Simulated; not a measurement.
What moves the field gradients of V2Pb3O8?

Cell of run 1: a COD entry, atoms as given.

Space group R-3m:H (No. 166); a = 5.9819, c = 20.4781 Å, γ = 120.00°.

| site | Wyckoff | site symmetry | x | y | z |
| --- | --- | --- | --- | --- | --- |
| V | 6c | 3m | 0.0000 | 0.0000 | 0.4120 |
| Pb3 | 3a | -3m | 0.0000 | 0.0000 | 0.0000 |
| Pb4 | 6c | 3m | 0.0000 | 0.0000 | 0.2080 |
| O6 | 6c | 3m | 0.0000 | 0.0000 | 0.3350 |
| O8 | 18h | .m | 0.8440 | 0.6880 | 0.4380 |

One atom of each set is listed; the run and its k-mesh use a cell of 13 atoms with edges of 7.65, 7.65, 7.65 Å.

Relaxed positions (PBE, cell held):

V (0.0000, 0.0000, 0.4025)
Pb3 (0.0000, 0.0000, 0.0000)
Pb4 (0.0000, 0.0000, 0.2056)
O6 (0.0000, 0.0000, 0.3188)
O8 (0.8408, 0.6816, 0.4295)

All runs are DFT with the program (plane waves and PAW, scalar-relativistic unless spin–orbit coupling is named, Γ-centred meshes, Fermi–Dirac smearing where given) in this cell.

Run 1: PBE, atoms as given; 420 eV, 5×5×5 k-points, smearing 0.02 eV.
Run 2: PBE, atoms relaxed; 420 eV, 5×5×5 k-points, smearing 0.02 eV.
Run 3: r2SCAN, at the relaxed atoms; 500 eV, 5×5×5 k-points, smearing 0.02 eV.

```tsv
run	V V_zz (η)	Pb3 V_zz (η)	Pb4 V_zz (η)	O6 V_zz (η)
1	-0.87 (0.00)	-24.9 (0.00)	-10.84 (0.00)	1.38 (0.00)
2	?	?	?	?
3	0.55 (0.00)	-19.91 (0.00)	-31.9 (0.00)	3.87 (0.00)
```

V_zz in 10²¹ V/m²; 4 of the 5 sets of like atoms are followed.

Task: Estimate the row of run 2.

Result: V: 0.61 (0.00); Pb3: -21.1 (0.00); Pb4: -32.0 (0.00); O6: 3.72 (0.00). It lies nearest to run 3, from whose tensors on these sites it differs by 1.22 at most (largest principal value of the difference, on Pb3). Taken one at a time, the positions of the atoms (as given or relaxed) move the tensors on these sites by up to 21.20 (largest principal value of the change, on Pb4), the functional (r2SCAN with its higher cutoff) by 1.22 (Pb3).

Leaving out spin–orbit coupling shifts gradients on Pb by a few per cent, and by more where contributions nearly cancel. The database positions were far from equilibrium, so the relaxed structure may not be the compound's real one. In runs 1, 3 the atoms aren't at the calculated equilibrium (largest force 5.8, 0.36 eV/Å). The cell isn't the equilibrium one in runs 1, 3 (calculated pressure 3, -8 GPa, with larger principal stresses), and the entry's cell may itself be off. Run 1: The database positions are far from the calculated equilibrium, so these values describe the entry as written and may be far from the real compound's.

Run times: 3 timed runs behind this (inputs of 13 atoms) needed 24 s to 2.2 min of wall time each, on one thread of Arm Neoverse V2. Launch command: `dft run input.yaml --threads 1 --pin off --max-ram 2560MiB --backend cpu --events-out ev --progress --plain --runs-dir out`. The hosts were shared, and the program was a development build.
